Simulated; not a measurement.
CsHgBr3: pressure against volume

CsHgBr3, Pm-3m, a = 5.675 Å. The structure is a COD entry; whether it is the stable form wasn't checked. The program: PBE, PAW, 420 eV, Γ-centred 6×6×6 mesh on 5 atoms, Gaussian smearing 0.10 eV; no spin polarisation. Symmetry fixes shape and atoms, so the cell is only scaled; pressure is positive in compression.

```
V (Å³/atom) P (GPa)
     32.169        ?
     33.266     2.78
     34.363     1.68
     35.460     0.76
     36.556     0.00
     37.653    -0.62
     38.750    -1.14
     40.212    -1.69
```

**Question.** Take V0 = 36.556 Å³/atom, fit the third-order Birch–Murnaghan form to the other rows, and predict the missing pressure.

**Answer.** With the Eulerian strain f = ½[(V0/V)^(2/3) − 1] and y = P/[3f(1 + 2f)^(5/2)], the form is the line y = B0 + 1.5 B0 (B0′ − 4) f. Rows (f, y): 0.03245, 24.40; 0.02105, 24.00; 0.01025, 23.49; -0.00976, 22.24; -0.01906, 21.97; -0.03078, 21.45. Means f = 0.0006917, y = 22.925; Σ(Δf)² = 0.003004, ΣΔfΔy = 0.1466; the slope is their ratio. y = 22.89 + 48.79 f GPa, so B0 = 22.9 GPa and B0′ = 4 + 2 × (48.79)/(3 × 22.89) = 5.42. At V = 32.169, f = 0.04448, y = 25.060 and P = 4.14 GPa. The run gave 4.11 GPa, so the fit is 0.03 GPa too high, a small miss on the scale of the series.

Spin–orbit coupling is left out, which can shift energies with elements as heavy as these.

Symmetry holds off the tilts and polar distortions that many cubic perovskites undergo.

Wall times with 5 atoms in the input, where recorded: PBE single point (7 runs), 4.8 to 5.5 s each; PBE cell relaxation, 29 s. They ran on one thread of Arm Neoverse V2. Launch command: `dft run input.yaml --threads 1 --pin off --max-ram 2560MiB --backend cpu --events-out ev --progress --plain --runs-dir out`. Each time covers all that its run computed. The hosts were shared, and the program was a development build.
